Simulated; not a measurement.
Ba2IrO4: the effect of target pressure

Crystal: Ba2IrO4.

```
Ir Ba O
1.0
    -2.01654    2.01654    6.71838
     2.01654   -2.01654    6.71838
     2.01654    2.01654   -6.71838
Ir Ba O
1 2 4
Direct
  0.00000 0.00000 0.00000
  0.64509 0.64509 0.00000
  0.35491 0.35491 0.00000
  0.00000 0.50000 0.50000
  0.84579 0.84579 0.00000
  0.15421 0.15421 0.00000
  0.50000 0.00000 0.50000
```

The cell is a database's computed one.

Alike in all runs:

| Property | Result |
| --- | --- |
| Program | unnamed code |
| Task | relaxation of cell and atoms |
| Functional | PBE |
| Potentials or basis | built-in PAW |
| Cutoff | 420 eV (not typed: the program's choice for these potentials) |
| k mesh | 9 × 9 × 9 |
| Occupations | fermi-dirac, width 0.05 eV |
| Spin | no spin polarisation |

Each run relaxes the cell or the atoms first.

```tsv
target pressure	relaxed volume (Å³/atom)
0 GPa	15.64
2 GPa	15.37
5 GPa	15.03
10 GPa	14.54
20 GPa	?
30 GPa	13.21
```

Task: What does the run with target pressure 20 GPa give?

Result: Relaxed volume 13.79 Å³/atom.

Worked out: In Murnaghan's law V^(-B') rises as a straight line in P. The other rows fit best with B' = 4.9, V0 = 15.64 Å³/atom and B0 = 114 GPa, which gives 13.78 Å³/atom at 20 GPa, against the run's 13.79.

Caveats: the plane-wave basis is chosen anew once the cell has moved, so the energies of steps on either side of that aren't comparable; an odd number of electrons without spin polarisation forces a metal; a magnetic or distorted state may lie lower; the volume moved by over 15 % (some runs).

Time and hardware: 6 timed runs behind this (PBE cell relaxation; inputs of 7 atoms) needed 36 to 66 s of wall time each (median 52 s), on 4 threads of Arm Neoverse V1. Launch command: `dft run input.yaml --threads 4 --pin off --max-ram 11264MiB --backend cpu --events-out ev --progress --plain --runs-dir out`. The hosts were shared, and the program was a development build.
